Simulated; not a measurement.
# Ta2C (P-3m1): further runs

Runs on Ta2C. Level: PBEsol. Tasks: density of states, phonons, elastic constants.

Program: an electronic-structure code. These are calculated values, not measurements. Logs are shortened: lines on timing, memory, paths and dates and some standing lists are left out, and cuts for length are marked.

**1. The crystal as given**

It takes space group P-3m1 (No. 164, trigonal). The conventional cell has a = 3.106 Å, b = 3.106 Å, c = 4.946 Å, α = 90.00°, β = 90.00°, γ = 120.00°. Around Ta (site symmetry 3m) lie 3 C at 2.18 Å. C (site symmetry -3m) has 6 Ta at 2.18 Å as nearest neighbours.

**2. Density of states, PBEsol**

input.yaml reads:

```yaml
crystal:
  lattice:
    - [3.1059, 0.0, 0.0]
    - [-1.55295, 2.6897883016, 0.0]
    - [0.0, 0.0, 4.9464]
  atoms:
    - { symbol: Ta, position: [0.6666666667, 0.3333333333, 0.74799] }
    - { symbol: Ta, position: [0.3333333333, 0.6666666667, 0.25201] }
    - { symbol: C, position: [0.0, 0.0, 0.0] }
kpoints:
  mp_grid: { grid: [10, 10, 6] }
scf:
  occupations: { method: fermi_dirac, width: 0.05 }
hamiltonian:
  xc: pbesol
  pseudopotentials: { kind: all_electron, datasets: crystal }
output:
  forces: true
  stress: true
  eigenvalues: true
  dos: { projected: false, de: 0.1, e_range: [-20, 8] }
```

Potentials or basis: all-electron PAW datasets made for the crystal.

Run with:

```
$ dft run input.yaml --threads 2 --pin off --max-ram 8192MiB --backend cpu --events-out ev --progress --plain --runs-dir out
```

What it wrote:

```text
Warning: RAYON_NUM_THREADS=2 ignored (pool sized by the plan → 2); use --threads N
hamiltonian.pseudopotentials.datasets: crystal makes datasets for this crystal and solves the spheres of its atoms anew in each pass: cutoff 460.0 eV, the density's 1840.0 eV; for an error of 0.50 meV an atom under PBE, 1.5 meV for the cell; an energy difference from a run of another recipe may be off by several times the error for the cell, under r2SCAN by more, where some 0.1 meV an atom stays at smaller errors; C in spheres of 0.847 Å, 4 of its electrons in bands; Ta in spheres of 1.328 Å, 27 of its electrons in bands
band count auto-derived: 39 (N_el = 58.0; filled up to band 29; 35 by the electrons, moments and atoms)
Engine: dft, x86_64-unknown-linux-gnu
Pseudopotentials: kind: all_electron
Pseudopotential: Ta, paw, valence charge 27, recommended cutoff 460 eV (normal), crystal/all_electron/pbesol/scalar/gaussian/Ta, Koelling and Harmon's equation, gaussian nucleus
Pseudopotential: C, paw, valence charge 4, recommended cutoff 460 eV (normal), crystal/all_electron/pbesol/scalar/gaussian/C, Koelling and Harmon's equation, gaussian nucleus
Functional definition: PBEsol
  exchange = pbesol_x
  correlation = pbesol_c
Crystal: 3 atoms, lattice volume = 41.323 Å³
Basis set: ecut = 460 eV, 941 PW (Γ), exchange–correlation on 48×48×72 points (8 copies of the dense FFT grid, shifted against one another)
Bands: 39, of which v1, the nominal top of the filled ones, is band 29 counted from 1 (28 counted from 0)
Symmetry: 12 space group operations
Space group: P-3m1 (ITA 164), of the structure as read, at distance tolerance 3.5e-5 Å
k-points: 72 of 600
Non-local potential: Ta, projectors of the file, l = 0: 2, l = 1: 2, l = 2: 1, l = 3: 2
Non-local potential: C, projectors of the file, l = 0: 1, l = 1: 1
PAW form: soft (Blöchl's): semilocal exchange-correlation on the pseudo side does not see the compensation charge
PAW one-centre angular grid: Ta, 590 points (default); XC on its mesh's 1811 points in the sphere
PAW one-centre angular grid: C, 110 points (default); XC on its mesh's 1915 points in the sphere
Initial density: superposition of atomic densities (neutral atoms: chi_scale 0, normalization atom)
Initial wavefunctions: pseudopotential atomic-orbital guess
Functional: x = pbesol(κ = 0.804, μ = 0.12345679012345678), c = pbesol(β = 0.046)
iter 1 solved again at ethr=2.58e-2 eV; its pass at ethr=1.00e-1 eV (dr2=1.50e1 eV) is discarded
SCF iter   1: F=—  HF=-849925.179003 eV  |F-HF|=—  |Δ(HF+E_count)|=         —  Δρ=1.52e-1  dr2=1.46e1  ethr=2.58e-2  ⟨swp⟩=2.0  Hψ=13443  notcnv=0
preconditioner: auto → Kerker (q_TF=auto, 2.887 Å⁻¹)  [metal: Δε(μ)=0.013 eV  Ē_g=23.676 eV  σ=0.050 eV  W_gap=0.06  n_scr=22 (ndim 8)  ℏωp=42.4 eV  f_vac=0.000  D(μ)=1.29/eV (n_scr^D=8)]
SCF iter   2: F=—  HF=-849922.293357 eV  |F-HF|=—  |Δ(HF+E_count)|=    2.89e0  Δρ=7.08e-2  dr2=3.16e0  ethr=2.52e-2  ⟨swp⟩=3.1  Hψ=5879  notcnv=0
iter 3 solved again at ethr=3.40e-4 eV; its pass at ethr=5.44e-3 eV (dr2=1.97e-1 eV) is discarded
SCF iter   3: F=—  HF=-849921.333724 eV  |F-HF|=—  |Δ(HF+E_count)|=   9.60e-1  Δρ=2.44e-2  dr2=1.98e-1  ethr=3.40e-4  ⟨swp⟩=2.0  Hψ=12468  notcnv=0
SCF iter   4: F=—  HF=-849921.332743 eV  |F-HF|=—  |Δ(HF+E_count)|=   9.81e-4  Δρ=1.20e-2  dr2=3.58e-2  ethr=3.40e-4  ⟨swp⟩=3.1  Hψ=6336  notcnv=0
SCF iter   5: F=—  HF=-849921.347342 eV  |F-HF|=—  |Δ(HF+E_count)|=   1.46e-2  Δρ=3.00e-3  dr2=2.16e-3  ethr=6.17e-5  ⟨swp⟩=3.0  Hψ=6165  notcnv=0
SCF iter   6: F=—  HF=-849921.345313 eV  |F-HF|=—  |Δ(HF+E_count)|=   2.03e-3  Δρ=7.89e-4  dr2=1.86e-4  ethr=3.73e-6  ⟨swp⟩=3.0  Hψ=6804  notcnv=0
SCF iter   7: F=—  HF=-849921.347766 eV  |F-HF|=—  |Δ(HF+E_count)|=   2.45e-3  Δρ=2.80e-4  dr2=2.36e-5  ethr=3.21e-7  ⟨swp⟩=3.0  Hψ=7695  notcnv=0
SCF iter   8: F=—  HF=-849921.347616 eV  |F-HF|=—  |Δ(HF+E_count)|=   1.50e-4  Δρ=7.38e-5  dr2=3.47e-6  ethr=4.06e-8  ⟨swp⟩=3.0  Hψ=5098  notcnv=0
SCF iter   9: F=—  HF=-849921.347616 eV  |F-HF|=—  |Δ(HF+E_count)|=   1.58e-8  Δρ=1.47e-5  dr2=2.38e-7  ethr=5.98e-9  ⟨swp⟩=3.0  Hψ=5318  notcnv=0
SCF iter  10: F=-849921.347616 eV  HF=-849921.347616 eV  |F-HF|=3.52e-8  |Δ(HF+E_count)|=   6.50e-8  Δρ=5.01e-6  dr2=2.83e-8  ethr=4.10e-10  ⟨swp⟩=3.0  Hψ=5166  notcnv=0
SCF 1 converged in 10 iterations: F = -849921.347616 eV  dr2 = 2.83e-8
  Residual-converged pass: ⟨swp⟩=2.7  Hψ=4983  notcnv=0  max |occ|·‖R‖ = 6.4e-6 eV (tolerance 6.5e-6 eV)  dr2=2.81e-8  dr2_onsite=4.89e-8  max |Δocc| = 2.7e-10
SCF converged after 10 iterations
Free energy (F): -849921.347616 eV
Harris-Foulkes:  -849921.347616 eV  (|F-HF|=3.52e-8)
Internal energy: -849921.340618 eV  (E = F + TS)
E sigma→0 (E₀):  -849921.344117 eV
Entropy (-TS):   -0.006998 eV (-2.333 meV/atom)
Past the cutoff: the bands carry plane waves up to 1.75 times it, of which those up to 1.5 times it add -0.000425 eV an atom, each by itself; the spheres take 0.000316 eV an atom off the energy for waves past 1.75 times it
By the cutoff:   a pressure is off by up to 0.008 GPa (1.2 times the spheres' own share and the shells' term, over an atom's volume, and 0.004 GPa: a bound that held against runs at twice the plane waves)
Past the cutoffs: a stress includes 0.0034 GPa for waves and charges beyond them, in addition to the slope of what the spheres take
In the spheres:  the bands' charges fall short by 5.3e-7 e at most (sound up to 1e-3)
Fermi energy:    23.784102 eV
--- Per-component energies (eV) ---
  E_band       = 85.651439
  E_kinetic    = 662.287494
  E_local      = -8307.072626  (includes V_loc(G=0)·N_el)
  E_nonlocal   = -4845.012839
  E_hartree    = 4273.422468
  E_xc         = -235.776971
  E_vxc        = -308.071112  (∫ρ·V_xc dr)
  E_paw        = -866573.326688  (= ΣΔE_a)
  E_vpaw       = -32298.704612  (= ΣTr[D̂ρ^β])
  E_ewald      = -11531.242425
  E_smearing   = -0.006998  (= −TS)
  E_closure    = 36635.380969  (closes the sum)
  Σ components = -849921.347616   (vs F -849921.347616, Δ=0.00e0)
  The terms above E_closure are by the made datasets' own strengths, without shells solved beside the bands.
--- Forces (eV/Å), atoms counted from 1 ---
  atom   1  Ta    -0.00000000    -0.00000000     0.00117911
  atom   2  Ta     0.00000000     0.00000000    -0.00117911
  atom   3  C      0.00000000    -0.00000000     0.00000000
  max |Σ_I F_I| component: 1.85e-17 eV/Å
--- Stress (GPa, compression-positive) ---
       -2.886547      -0.000000       0.000000
        0.000000      -2.886547      -0.000000
        0.000000      -0.000000      -3.744582
  P = ⅓ Tr σ = -3.1726 GPa (-31.726 kbar)
--- Band table (eV; the first three rows and the last of 72) ---
  k-point 0: bands = ["-44.0135", "-43.9458", "-11.0086", "-10.3201", "-10.3201", "-10.2085", "-10.2085", "-10.1310", "4.1810", "4.1865", "4.2032", "4.2034", "4.2034", "4.2161", "4.2161", "4.2236", "4.2236", "4.2296", "4.2362", "4.2385", "4.2445", "4.2445", "10.8173", "16.9281", "20.1731", "20.1731", "20.7497", "23.7370", "24.2639", "24.2639", "24.8854", "24.8854", "26.1403", "26.1403", "26.6533"]
  k-point 1: bands = ["-44.0090", "-43.9504", "-10.9539", "-10.3127", "-10.3127", "-10.2159", "-10.2159", "-10.1933", "4.1803", "4.1856", "4.2009", "4.2009", "4.2057", "4.2131", "4.2131", "4.2279", "4.2279", "4.2285", "4.2364", "4.2383", "4.2460", "4.2460", "10.9297", "16.7325", "20.1068", "20.1068", "20.9245", "23.4387", "24.0170", "24.0170", "25.1779", "25.1779", "26.5356", "26.5356", "27.0494"]
  k-point 2: bands = ["-43.9966", "-43.9628", "-10.8027", "-10.3594", "-10.2926", "-10.2926", "-10.2362", "-10.2362", "4.1797", "4.1833", "4.1983", "4.1983", "4.2067", "4.2067", "4.2117", "4.2251", "4.2363", "4.2363", "4.2368", "4.2379", "4.2469", "4.2469", "11.1742", "16.3304", "19.9873", "19.9873", "21.4004", "22.8108", "23.6366", "23.6366", "25.9993", "25.9993", "27.1172", "27.1172", "27.7484"]
  k-point 71: bands = ["-43.9394", "-43.9393", "-10.8553", "-10.8425", "-10.6782", "-10.6459", "-10.2895", "-10.2881", "4.1971", "4.1973", "4.2069", "4.2147", "4.2169", "4.2170", "4.2180", "4.2204", "4.2206", "4.2226", "4.2245", "4.2256", "4.2377", "4.2400", "12.7604", "17.9100", "18.2191", "19.6014", "22.2920", "22.5379", "22.6536", "24.7752", "25.7206", "26.9358", "28.4608", "29.1451", "30.6914"]
```

Wall time 27 s (2 threads of Intel Xeon Platinum 8375C at 2.90GHz (Ice Lake), shared host); peak memory 0.86 GiB.

Results:

```yaml
Free_energy: -849921.3476 eV
Pressure: -3.2 GPa
Band_gap_on_the_k_mesh: none (metal or under the smearing width)
```

Stress tensor (GPa, compression positive):
```
-2.89  0.00  0.00
 0.00 -2.89  0.00
 0.00  0.00 -3.74
```

States per cell in windows of 1 eV (zero at the Fermi level; states under -8 eV left out):
| from (eV) | total |
| --- | --- |
| -8.0 | 0.07 |
| -7.0 | 1.63 |
| -6.0 | 0.90 |
| -5.0 | 2.57 |
| -4.0 | 1.13 |
| -3.0 | 1.91 |
| -2.0 | 2.31 |
| -1.0 | 1.49 |
| 0.0 | 1.06 |
| 1.0 | 1.55 |
| 2.0 | 2.20 |
| 3.0 | 2.55 |
| 4.0 | 2.35 |
| 5.0 | 2.04 |
| 6.0 | 1.39 |

Caveat: the program warned that the printed levels may be off, so bands, gaps and densities of states are rough.

(Part 1 of 2 ends here.)
